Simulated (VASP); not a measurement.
Wanted: the native input for a VASP 6.6.1 run.

```
Task                   : single point
Functional             : PBE
Dispersion             : D4
Potentials or basis    : VASP PAW PBE potentials, release 64 (Y_sv, N)
Cutoff                 : 520 eV
k mesh                 : 4 × 4 × 3
Occupations            : gaussian, width 0.01 eV
Spin                   : no spin polarisation
Dipole correction      : no
Further INCAR settings : ALGO = Fast; EDIFF = 1e-06; NBANDS = 24
```

The structure of YN lies in POSCAR:

```
YN
1.0
    4.0398700000      0.0000000000      0.0000000000
   -2.0199350000      3.4986300480      0.0000000000
    0.0000000000      0.0000000000      4.9298340000
Y N
2 2
Direct
    0.3333330000      0.6666670000      0.7500000000
    0.6666670000      0.3333330000      0.2500000000
    0.3333330000      0.6666670000      0.2500000000
    0.6666670000      0.3333330000      0.7500000000
```

The cell comes from a database or a generator and needn't be the stable form of this composition.

One way to write it, as run:

INCAR

```
SYSTEM = YN
PREC     = Accurate       ! precision mode
ENCUT    = 520            ! plane-wave cutoff, eV
EDIFF    = 1E-6           ! SCF threshold, eV
ISMEAR   = 0              ! smearing method
SIGMA    = 0.01           ! smearing width, eV
LREAL    = .FALSE.        ! projectors in reciprocal space
LASPH    = .TRUE.         ! aspherical terms in the spheres
NELM     = 60             ! most SCF steps
ALGO     = Fast           ! electronic algorithm
ISIF     = 2              ! what is computed and relaxed
LWAVE    = .FALSE.        ! write WAVECAR
LCHARG   = .TRUE.         ! write CHGCAR
GGA      = PE             ! functional
IVDW     = 13             ! dispersion correction
LELF     = .TRUE.         ! ELF
LVHAR    = .TRUE.       
NBANDS   = 24             ! bands
```

KPOINTS

```
Automatic mesh
0
G
  4 4 3
  0 0 0
```

Potentials or basis: VASP PAW PBE potentials, release 64 (Y_sv, N).

Command:

```bash
$ cat potpaw_PBE.64/Y_sv/POTCAR potpaw_PBE.64/N/POTCAR > POTCAR
$ mpirun -np 1 vasp_std > vasp.out
```

Results of the run:

```yaml
Pressure: -3.9 GPa
Band_gap_on_the_k_mesh: 1.10 eV, indirect (least direct gap 1.66 eV)
Dispersion_energy_per_atom: -0.252 eV
```

Caveat: the k mesh is coarse (spacing up to 0.45 Å⁻¹), so the values aren't converged; an odd mesh through Γ misses points on the zone boundary, where band edges often lie.

It took 23 s on 1 thread of AMD EPYC 9R45 (Zen 5), with other jobs on the host, peak memory 0.16 GiB.
